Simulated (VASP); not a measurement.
# BaF₂, self-consistent run: which settings are enough?

BaF₂, P1 (no. 1), 3 atoms in the cell. PBE; PAW potentials Ba_sv, F (PBE set). VASP 6.6.1. The atoms are moved at random off their ideal places.

Wanted: energy within 1 meV/atom; forces within 0.005 eV/Å; pressure within 0.1 GPa.

POSCAR:
```
BaF2
1.0
    0.0000000000      3.1000500000      3.1000500000
    3.1000500000      0.0000000000      3.1000500000
    3.1000500000      3.1000500000      0.0000000000
Ba F
1 2
Direct
   -0.0021380000      0.0012430000      0.0002550000
    0.7523700000      0.7512690000      0.7484360000
    0.2527190000      0.2512130000      0.2513700000
```

## FFT grids and symmetry tolerance typed by hand

| FFT grids and symmetry tolerance typed by hand | Energy less reference (meV/atom) | Forces, largest deviation (eV/Å) | Pressure (GPa) | SCF iterations |
|---|---|---|---|---|
| default | 0.0 | 0.0000 | 2.36 | 15 |
| NGX, NGY, NGZ = 44, 44, 44 | 0.0 | 0.0001 | 2.36 | 15 |
| NGX, NGY, NGZ = 28, 28, 28 | 0.0 | 0.0005 | 2.36 | 15 |
| NGX, NGY, NGZ = 22, 22, 22 | -0.2 | 0.0003 | 2.39 | 15 |
| NGX, NGY, NGZ = 18, 18, 18 | -22.1 | 0.0238 | 2.78 | 16 |
| NGXF, NGYF, NGZF = 50, 50, 50 | -0.1 | 0.0002 | 2.37 | 15 |
| NGXF, NGYF, NGZF = 98, 98, 98 | 0.0 | 0.0000 | 2.36 | 15 |
| SYMPREC = 0.001 | 0.0 | 0.0000 | 2.36 | 15 |
| SYMPREC = 1e-08 | 0.0 | 0.0000 | 2.36 | 15 |
| EWALD_CUTOFF = 2.0 | -1880.0 | 0.1923 | -57.23 | 15 |
| EWALD_CUTOFF = 8.0 | 0.0 | 0.0000 | 2.36 | 15 |

Chosen: default.

## The input

INCAR:
```
PREC = Accurate ; ENCUT = 520
EDIFF = 1E-7 ; ISMEAR = 0
SIGMA = 0.02 ; LREAL = F
LASPH = T ; ALGO = Normal
NELM = 100 ; ISIF = 2
LWAVE = F ; LCHARG = F
```

KPOINTS:
```
k-points
0
Gamma
  6 6 6
```

Commands:
```
cat potpaw_PBE.64/Ba_sv/POTCAR potpaw_PBE.64/F/POTCAR > POTCAR
mpirun -np 1 vasp_std > vasp.out
```

The chosen input took VASP 6.6.1 88 s on 1 core (Intel Xeon Platinum 8259CL @ 2.50GHz (Skylake/Cascade Lake)), a shared host.

## An input that fails: an FFT grid typed too coarse

It runs to its end, but against the unchanged starting input it is off by 711.3 meV/atom in the energy, 0.1812 eV/Å in the forces, 17.10 GPa in the pressure.

Changes against the starting input:
```
+ NGX = 12
+ NGY = 12
+ NGZ = 12
```
